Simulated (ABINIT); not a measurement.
Input of an ABINIT 10.8.3 (patched build) run:

File run.abi:

```
pp_dirpath "./"
pseudos "Ca.upf, C.upf"

acell 4.164421934 4.164421934 4.164421934 Angstrom
rprim
    -0.4587457660     0.4587457660     0.7609892538
     0.4587457660    -0.4587457660     0.7609892538
     0.4587457660     0.4587457660    -0.7609892538
ntypat 2
znucl 20 6
natom 3
typat 1 2 2
xred
     0.0000000000     0.0000000000     0.0000000000
     0.4004627900     0.4004627900     0.0000000000
     0.5995372100     0.5995372100     0.0000000000
chkprim 0
chksymtnons 0
tolsym 1.0e-6

ecut 1115.666836 eV

kptopt 1
ngkpt 8 8 8
nshiftk 1
shiftk 0.0 0.0 0.0

ixc -116133

nband 13
occopt 3
tsmear 0.05 eV

nstep 100
tolvrs 1.0e-10

iomode 3
prtwf 0
prtden 0
prteig 0
prtebands 0
enunit 1
```

Potentials or basis: PseudoDojo NC SR PBEsol v0.4.1 standard.

Run with:

```console
$ abinit run.abi > log 2>&1
```

(1) What does it give for the pressure?

(2) Estimate the band gap on the k mesh.

Results:

(1) -0.1 GPa.

(2) 1.04 eV, indirect (least direct gap 2.15 eV).

Time and hardware: a run of the PBEsol single point behind this (3 atoms in its input) took 1.9 min (wall time) on one thread of Arm Neoverse V1. The host was shared with other jobs, which can slow a run.
